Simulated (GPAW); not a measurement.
# TiB2 (P6/mmm) in GPAW: relaxation of cell and atoms with PBEsol+D4

Aim: the relaxation of cell and atoms of TiB2 with PBEsol+D4.

All numbers are computed with GPAW 26.7.0; they aren't measurements. Logs are shortened: lines on timing, memory, paths and dates and some standing lists are left out, and cuts for length are marked. The log counts tension as positive stress, the text compression.

### 1 The structure

It takes space group P6/mmm (No. 191, hexagonal). The conventional cell has a = 3.029 Å, b = 3.029 Å, c = 3.228 Å, α = 90.00°, β = 90.00°, γ = 120.00°. Ti (site symmetry 6/mmm) is surrounded by 12 B at 2.38 Å. Around B (site symmetry -6m2) lie 3 B at 1.75 Å.

### 2 Relaxation of cell and atoms, PBEsol+D4

run.py

```python
from ase import Atoms
from ase.calculators.mixing import SumCalculator
from ase.filters import FrechetCellFilter
from ase.io import write
from ase.optimize import BFGS
from dftd4.ase import DFTD4
from gpaw import GPAW, PW, setup_paths

setup_paths.insert(0, '.')

atoms = Atoms(['Ti', 'B', 'B'],
              cell=[[3.0292, 0.0, 0.0],
                    [-1.5146, 2.6233641531, 0.0],
                    [0.0, 0.0, 3.2284]],
              scaled_positions=[[0.0, 0.0, 0.0],
                                [0.6666666667, 0.3333333333, 0.5],
                                [0.3333333333, 0.6666666667, 0.5]],
              pbc=True)

calc = GPAW(mode=PW(800),
            xc='PBEsol',
            kpts={'size': (7, 7, 6), 'gamma': True},
            occupations={'name': 'fermi-dirac', 'width': 0.05},
            nbands=20,
            convergence={'density': 1e-05, 'forces': 0.0001},
            maxiter=150,
            txt='gpaw.txt')
atoms.calc = SumCalculator([calc, DFTD4(method='pbesol')])
opt = BFGS(FrechetCellFilter(atoms), trajectory='relax.traj', logfile='-')
done = opt.run(fmax=0.02, steps=60)
calc.write('gs.gpw')
write('result.traj', atoms)
print('Converged:', done)
print('Cell:', atoms.cell.cellpar().round(4))
print('Volume:', round(atoms.get_volume(), 4))
print(atoms.get_scaled_positions().round(5))
```

Potentials or basis: PAW data sets generated in the run's folder for this functional, pw.

Command:

```console
$ gpaw-setup -f PBEsol B Ti
$ OMP_NUM_THREADS=1 python run.py
```

gpaw.txt:

```text
__  _  _
 | _ |_)|_||  |
 |__||  | ||/\| - 26.7.0

Input parameters:
  mode=PW(ecut=800.0),
  convergence={'density': 1e-05, 'forces': 0.0001},
  kpts=MonkhorstPack(size=(7, 7, 6), gamma=True),
  maxiter=150,
  nbands=20,
  occupations=Occupations(name='fermi-dirac', width=0.05),
  xc=XC(name='PBEsol')

Diagonalizing LCAO Hamiltonian
Converting LCAO to pw mode

         B  B

       Ti

Atoms  # Å, Bohr magnetons
|   | symbol |         x |        y |        z |    initial magnetic moments |
|---|--------|-----------|----------|----------|-----------------------------|
| 0 |     Ti |  0.000000 | 0.000000 | 0.000000 | ( 0.0000,  0.0000,  0.0000) |
| 1 |      B |  1.514600 | 0.874455 | 1.614200 | ( 0.0000,  0.0000,  0.0000) |
| 2 |      B | -0.000000 | 1.748909 | 1.614200 | ( 0.0000,  0.0000,  0.0000) |

Unit cell  # Å
| periodic |         x |        y |        z |  lengths |     angles |
|----------|-----------|----------|----------|----------|------------|
|      yes |  3.029200 | 0.000000 | 0.000000 | 3.029200 |  90.000000 |
|      yes | -1.514600 | 2.623364 | 0.000000 | 3.029200 |  90.000000 |
|      yes |  0.000000 | 0.000000 | 3.228400 | 3.228400 | 120.000000 |

Number of symmetries: 24
Symmetry operations  # r_c * U_cc + t_c -> r_c
|    | kind |            matrix            |
|----|------|------------------------------|
|  0 |  σ   |  1, 1, 0,  0,-1, 0,  0, 0, 1 |
|  1 |  C2  |  1, 1, 0,  0,-1, 0,  0, 0,-1 |
|  2 |  C6  |  1, 1, 0, -1, 0, 0,  0, 0, 1 |
|  3 |  S6  |  1, 1, 0, -1, 0, 0,  0, 0,-1 |
|  4 |  E   |  1, 0, 0,  0, 1, 0,  0, 0, 1 |
|  5 |  σ   |  1, 0, 0,  0, 1, 0,  0, 0,-1 |
|  6 |  σ   |  1, 0, 0, -1,-1, 0,  0, 0, 1 |
|  7 |  C2  |  1, 0, 0, -1,-1, 0,  0, 0,-1 |
|  8 |  σ   |  0, 1, 0,  1, 0, 0,  0, 0, 1 |
|  9 |  C2  |  0, 1, 0,  1, 0, 0,  0, 0,-1 |
| 10 |  C3  |  0, 1, 0, -1,-1, 0,  0, 0, 1 |
| 11 |  S3  |  0, 1, 0, -1,-1, 0,  0, 0,-1 |
| 12 |  C6  |  0,-1, 0,  1, 1, 0,  0, 0, 1 |
| 13 |  S6  |  0,-1, 0,  1, 1, 0,  0, 0,-1 |
| 14 |  σ   |  0,-1, 0, -1, 0, 0,  0, 0, 1 |
| 15 |  C2  |  0,-1, 0, -1, 0, 0,  0, 0,-1 |
| 16 |  σ   | -1, 0, 0,  1, 1, 0,  0, 0, 1 |
[... 197 lines left out ...]
No gap
No difference between direct/indirect transitions

Stress tensor  # eV/Ang^3
|         x |         y |        z |
|-----------|-----------|----------|
|  0.022220 | -0.000000 | 0.000000 |
| -0.000000 |  0.022220 | 0.000000 |
|  0.000000 |  0.000000 | 0.042582 |

Forces  # eV/Ang
|        x |       y |       z |
|----------|---------|---------|
|  0.00000 | 0.00000 | 0.00000 |  # Ti   0
| -0.00000 | 0.00000 | 0.00000 |  # B    1
| -0.00000 | 0.00000 | 0.00000 |  # B    2

Diagonalizing LCAO Hamiltonian
Converting LCAO to pw mode

         B  B

       Ti

Atoms  # Å, Bohr magnetons
|   | symbol |         x |        y |        z |    initial magnetic moments |
|---|--------|-----------|----------|----------|-----------------------------|
| 0 |     Ti | -0.000000 | 0.000000 | 0.000000 | ( 0.0000,  0.0000,  0.0000) |
| 1 |      B |  1.511742 | 0.872805 | 1.609371 | ( 0.0000,  0.0000,  0.0000) |
| 2 |      B |  0.000000 | 1.745609 | 1.609371 | ( 0.0000,  0.0000,  0.0000) |

Unit cell  # Å
| periodic |         x |         y |         z |  lengths |     angles |
|----------|-----------|-----------|-----------|----------|------------|
|      yes |  3.023483 |  0.000001 |  0.000000 | 3.023483 |  90.000000 |
|      yes | -1.511741 |  2.618413 | -0.000000 | 3.023483 |  90.000000 |
|      yes |  0.000000 | -0.000000 |  3.218742 | 3.218742 | 119.999979 |

Number of symmetries: 8
Symmetry operations  # r_c * U_cc + t_c -> r_c
|   | kind |            matrix            |
|---|------|------------------------------|
| 0 |  E   |  1, 0, 0,  0, 1, 0,  0, 0, 1 |
| 1 |  σ   |  1, 0, 0,  0, 1, 0,  0, 0,-1 |
| 2 |  σ   |  0, 1, 0,  1, 0, 0,  0, 0, 1 |
| 3 |  C2  |  0, 1, 0,  1, 0, 0,  0, 0,-1 |
| 4 |  σ   |  0,-1, 0, -1, 0, 0,  0, 0, 1 |
| 5 |  C2  |  0,-1, 0, -1, 0, 0,  0, 0,-1 |
| 6 |  C2  | -1, 0, 0,  0,-1, 0,  0, 0, 1 |
| 7 |  i   | -1, 0, 0,  0,-1, 0,  0, 0,-1 |
[... 190 lines left out ...]
No gap
No difference between direct/indirect transitions

Stress tensor  # eV/Ang^3
|        x |        y |        z |
|----------|----------|----------|
| 0.011853 | 0.000001 | 0.000000 |
| 0.000001 | 0.011854 | 0.000000 |
| 0.000000 | 0.000000 | 0.031937 |

Forces  # eV/Ang
|        x |        y |       z |
|----------|----------|---------|
|  0.00000 | -0.00000 | 0.00000 |  # Ti   0
|  0.00000 | -0.00000 | 0.00000 |  # B    1
| -0.00000 |  0.00000 | 0.00000 |  # B    2

Interpolating wave functions to new cell

         B
            B

       Ti

Atoms  # Å, Bohr magnetons
|   | symbol |         x |        y |         z |    initial magnetic moments |
|---|--------|-----------|----------|-----------|-----------------------------|
| 0 |     Ti | -0.000000 | 0.000000 | -0.000000 | ( 0.0000,  0.0000,  0.0000) |
| 1 |      B |  1.499189 | 0.865559 |  1.586182 | ( 0.0000,  0.0000,  0.0000) |
| 2 |      B |  0.000002 | 1.731115 |  1.586182 | ( 0.0000,  0.0000,  0.0000) |

Unit cell  # Å
| periodic |         x |         y |         z |  lengths |     angles |
|----------|-----------|-----------|-----------|----------|------------|
|      yes |  2.998375 |  0.000003 | -0.000000 | 2.998375 |  90.000000 |
|      yes | -1.499185 |  2.596671 |  0.000000 | 2.998375 |  90.000000 |
|      yes |  0.000000 | -0.000000 |  3.172365 | 3.172365 | 119.999871 |

Number of symmetries: 8
Symmetry operations  # r_c * U_cc + t_c -> r_c
|   | kind |            matrix            |
|---|------|------------------------------|
| 0 |  E   |  1, 0, 0,  0, 1, 0,  0, 0, 1 |
| 1 |  σ   |  1, 0, 0,  0, 1, 0,  0, 0,-1 |
| 2 |  σ   |  0, 1, 0,  1, 0, 0,  0, 0, 1 |
| 3 |  C2  |  0, 1, 0,  1, 0, 0,  0, 0,-1 |
| 4 |  σ   |  0,-1, 0, -1, 0, 0,  0, 0, 1 |
| 5 |  C2  |  0,-1, 0, -1, 0, 0,  0, 0,-1 |
| 6 |  C2  | -1, 0, 0,  0,-1, 0,  0, 0, 1 |
| 7 |  i   | -1, 0, 0,  0,-1, 0,  0, 0,-1 |
[... 189 lines left out ...]
No gap
No difference between direct/indirect transitions

Stress tensor  # eV/Ang^3
|         x |         y |         z |
|-----------|-----------|-----------|
| -0.038142 |  0.000005 |  0.000000 |
|  0.000005 | -0.038137 |  0.000000 |
|  0.000000 |  0.000000 | -0.022984 |

Forces  # eV/Ang
|        x |        y |       z |
|----------|----------|---------|
| -0.00000 |  0.00000 | 0.00000 |  # Ti   0
|  0.00000 | -0.00000 | 0.00000 |  # B    1
| -0.00000 |  0.00000 | 0.00000 |  # B    2

Interpolating wave functions to new cell

         B
            B

       Ti

Atoms  # Å, Bohr magnetons
|   | symbol |         x |        y |         z |    initial magnetic moments |
|---|--------|-----------|----------|-----------|-----------------------------|
| 0 |     Ti | -0.000000 | 0.000000 | -0.000000 | ( 0.0000,  0.0000,  0.0000) |
| 1 |      B |  1.500027 | 0.866043 |  1.585855 | ( 0.0000,  0.0000,  0.0000) |
| 2 |      B |  0.000002 | 1.732083 |  1.585855 | ( 0.0000,  0.0000,  0.0000) |

Unit cell  # Å
| periodic |         x |         y |         z |  lengths |     angles |
|----------|-----------|-----------|-----------|----------|------------|
|      yes |  3.000051 |  0.000003 |  0.000000 | 3.000051 |  90.000000 |
|      yes | -1.500022 |  2.598122 | -0.000000 | 3.000051 |  90.000000 |
|      yes |  0.000000 | -0.000000 |  3.171709 | 3.171709 | 119.999867 |

Number of symmetries: 8
Symmetry operations  # r_c * U_cc + t_c -> r_c
|   | kind |            matrix            |
|---|------|------------------------------|
| 0 |  E   |  1, 0, 0,  0, 1, 0,  0, 0, 1 |
| 1 |  σ   |  1, 0, 0,  0, 1, 0,  0, 0,-1 |
| 2 |  σ   |  0, 1, 0,  1, 0, 0,  0, 0, 1 |
| 3 |  C2  |  0, 1, 0,  1, 0, 0,  0, 0,-1 |
| 4 |  σ   |  0,-1, 0, -1, 0, 0,  0, 0, 1 |
| 5 |  C2  |  0,-1, 0, -1, 0, 0,  0, 0,-1 |
| 6 |  C2  | -1, 0, 0,  0,-1, 0,  0, 0, 1 |
| 7 |  i   | -1, 0, 0,  0,-1, 0,  0, 0,-1 |
[... 187 lines left out ...]
No gap
No difference between direct/indirect transitions

Stress tensor  # eV/Ang^3
|         x |         y |         z |
|-----------|-----------|-----------|
| -0.035502 |  0.000005 |  0.000000 |
|  0.000005 | -0.035497 | -0.000000 |
|  0.000000 | -0.000000 | -0.022808 |

Forces  # eV/Ang
|        x |        y |       z |
|----------|----------|---------|
|  0.00000 |  0.00000 | 0.00000 |  # Ti   0
| -0.00000 |  0.00000 | 0.00000 |  # B    1
|  0.00000 | -0.00000 | 0.00000 |  # B    2

Interpolating wave functions to new cell

         B
            B

       Ti

Atoms  # Å, Bohr magnetons
|   | symbol |        x |        y |        z |    initial magnetic moments |
|---|--------|----------|----------|----------|-----------------------------|
| 0 |     Ti | 0.000000 | 0.000000 | 0.000000 | ( 0.0000,  0.0000,  0.0000) |
| 1 |      B | 1.503749 | 0.868192 | 1.580745 | ( 0.0000,  0.0000,  0.0000) |
| 2 |      B | 0.000002 | 1.736381 | 1.580745 | ( 0.0000,  0.0000,  0.0000) |

Unit cell  # Å
| periodic |         x |        y |         z |  lengths |     angles |
|----------|-----------|----------|-----------|----------|------------|
|      yes |  3.007494 | 0.000005 | -0.000000 | 3.007494 |  90.000000 |
|      yes | -1.503743 | 2.604568 |  0.000000 | 3.007494 |  90.000000 |
|      yes | -0.000000 | 0.000000 |  3.161491 | 3.161491 | 119.999824 |

Number of symmetries: 8
Symmetry operations  # r_c * U_cc + t_c -> r_c
|   | kind |            matrix            |
|---|------|------------------------------|
| 0 |  E   |  1, 0, 0,  0, 1, 0,  0, 0, 1 |
| 1 |  σ   |  1, 0, 0,  0, 1, 0,  0, 0,-1 |
| 2 |  σ   |  0, 1, 0,  1, 0, 0,  0, 0, 1 |
| 3 |  C2  |  0, 1, 0,  1, 0, 0,  0, 0,-1 |
| 4 |  σ   |  0,-1, 0, -1, 0, 0,  0, 0, 1 |
| 5 |  C2  |  0,-1, 0, -1, 0, 0,  0, 0,-1 |
| 6 |  C2  | -1, 0, 0,  0,-1, 0,  0, 0, 1 |
| 7 |  i   | -1, 0, 0,  0,-1, 0,  0, 0,-1 |
[... 187 lines left out ...]
No gap
No difference between direct/indirect transitions

Stress tensor  # eV/Ang^3
|         x |         y |         z |
|-----------|-----------|-----------|
| -0.025610 |  0.000006 |  0.000000 |
|  0.000006 | -0.025603 |  0.000000 |
|  0.000000 |  0.000000 | -0.029370 |

Forces  # eV/Ang
|        x |        y |       z |
|----------|----------|---------|
| -0.00000 | -0.00000 | 0.00000 |  # Ti   0
| -0.00001 |  0.00000 | 0.00000 |  # B    1
|  0.00001 | -0.00000 | 0.00000 |  # B    2

Interpolating wave functions to new cell

         B
            B

       Ti

Atoms  # Å, Bohr magnetons
|   | symbol |        x |        y |        z |    initial magnetic moments |
|---|--------|----------|----------|----------|-----------------------------|
| 0 |     Ti | 0.000000 | 0.000000 | 0.000000 | ( 0.0000,  0.0000,  0.0000) |
| 1 |      B | 1.503914 | 0.868288 | 1.579117 | ( 0.0000,  0.0000,  0.0000) |
| 2 |      B | 0.000002 | 1.736572 | 1.579117 | ( 0.0000,  0.0000,  0.0000) |

Unit cell  # Å
| periodic |         x |         y |         z |  lengths |     angles |
|----------|-----------|-----------|-----------|----------|------------|
|      yes |  3.007825 |  0.000005 | -0.000000 | 3.007825 |  90.000000 |
|      yes | -1.503908 |  2.604855 |  0.000000 | 3.007825 |  90.000000 |
|      yes | -0.000000 | -0.000000 |  3.158235 | 3.158235 | 119.999817 |

Number of symmetries: 8
Symmetry operations  # r_c * U_cc + t_c -> r_c
|   | kind |            matrix            |
|---|------|------------------------------|
| 0 |  E   |  1, 0, 0,  0, 1, 0,  0, 0, 1 |
| 1 |  σ   |  1, 0, 0,  0, 1, 0,  0, 0,-1 |
| 2 |  σ   |  0, 1, 0,  1, 0, 0,  0, 0, 1 |
| 3 |  C2  |  0, 1, 0,  1, 0, 0,  0, 0,-1 |
| 4 |  σ   |  0,-1, 0, -1, 0, 0,  0, 0, 1 |
| 5 |  C2  |  0,-1, 0, -1, 0, 0,  0, 0,-1 |
| 6 |  C2  | -1, 0, 0,  0,-1, 0,  0, 0, 1 |
| 7 |  i   | -1, 0, 0,  0,-1, 0,  0, 0,-1 |
[... 187 lines left out ...]
No gap
No difference between direct/indirect transitions

Stress tensor  # eV/Ang^3
|         x |         y |         z |
|-----------|-----------|-----------|
| -0.025838 |  0.000007 |  0.000000 |
|  0.000007 | -0.025830 |  0.000000 |
|  0.000000 |  0.000000 | -0.032509 |

Forces  # eV/Ang
|        x |        y |       z |
|----------|----------|---------|
| -0.00000 |  0.00000 | 0.00000 |  # Ti   0
| -0.00001 |  0.00000 | 0.00000 |  # B    1
|  0.00001 | -0.00000 | 0.00000 |  # B    2

# Writing to gs.gpw (mode='')
```

Wall time 2.2 min (1 thread of Arm Neoverse V2, shared host); peak memory 0.29 GiB.

What came out:

```
Free energy                            : -25.3598 eV
Relaxed volume                         : 8.25 Å³/atom
Relaxed cell                           : a = 3.008 Å, b = 3.008 Å, c = 3.158 Å, α = 90.00°, β = 90.00°, γ = 120.00°
Space group after relaxing (to 0.05 Å) : P6/mmm (No. 191)
Energy gained by relaxing              : 9.0 meV/atom
Ionic steps                            : 6
Pressure after relaxing                : -0.1 GPa
Band gap on the k mesh                 : none (metal or under the smearing width)
Dispersion energy per atom             : -0.206 eV
```

The path:
```tsv
step	energy change (eV)	largest force (eV/Å)	pressure (GPa)	volume (Å³)
1	0.0000	0.0000	-8.88	25.66
2	-0.0087	0.0000	-7.27	25.48
3	-0.0254	0.0000	0.70	24.70
4	-0.0259	0.0000	0.42	24.72
5	-0.0271	0.0000	-0.28	24.76
6	-0.0271	0.0000	-0.10	24.74
```

Final structure:
```yaml
crystal:
  lattice:
    - [3.00782, 0.00000, 0.00000]
    - [-1.50391, 2.60485, 0.00000]
    - [0.00000, 0.00000, 3.15823]
  atoms:
    - { symbol: Ti, position: [0.00000, 0.00000, 0.00000] }
    - { symbol: B, position: [0.66667, 0.33333, 0.50000] }
    - { symbol: B, position: [0.33333, 0.66667, 0.50000] }
```

Caveat: the real-space grid changes only in steps as the cell moves; pairwise dispersion overbinds metals, which lowers pressure and volume.
